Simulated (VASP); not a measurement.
Runs of VASP 6.6.1 on ScIn. The cell holds a slab with vacuum, 6 atoms: a = 3.195 Å, b = 3.195 Å, c = 25.949 Å, α = 90.00°, β = 90.00°, γ = 90.00°. 

```tsv
task	level	cell	k mesh	smearing	gap on the mesh (eV)	largest force (eV/Å)	work function (eV)
single point	PBE	the (0 0 1) slab of ScIn, cut from the database cell, not relaxed	8 × 8 × 1	fermi-dirac 0.05 eV	none	(a)	-
work function	PBE	the (0 0 1) slab of ScIn, cut from the database cell, not relaxed	8 × 8 × 1	gaussian 0.05 eV	none	0.17	3.78
work function	RPBE	as given	6 × 6 × 1	fermi-dirac 0.05 eV	none	0.32	3.66
work function	PBEsol	as given	6 × 6 × 1	fermi-dirac 0.05 eV	none	0.44	(c)
work function	PW91	as given	6 × 6 × 1	fermi-dirac 0.05 eV	none	(b)	3.77
```

Alike in all rows: potentials or basis VASP PAW PBE potentials, release 64 (In_d, Sc_sv); no spin polarisation; cutoff (eV) 520.

Task: Fill in the values left out.

Result: (a) 0.16; (b) 0.31; (c) 3.79.

Caveats: the PAW data sets were made with another functional, which shifts forces and pressure a little (some runs).

A k mesh can miss the band edges, and the runs leave out spin-orbit coupling on In.

A gap of «none» marks a metal or a gap under the smearing width.

Not every run made on this cell is shown here.

Time and hardware: 5 timed runs behind this took 4.4 to 22 min of wall time each (median 6.1 min), on one MPI rank of AMD EPYC 7R43 (Zen 3) or Intel Xeon Platinum 8175M (Skylake/Cascade Lake). For example: PBE single point, 12 min. Launch command: `mpirun -np 1 vasp_std > vasp.out`. The hosts were shared, so the times are rough.
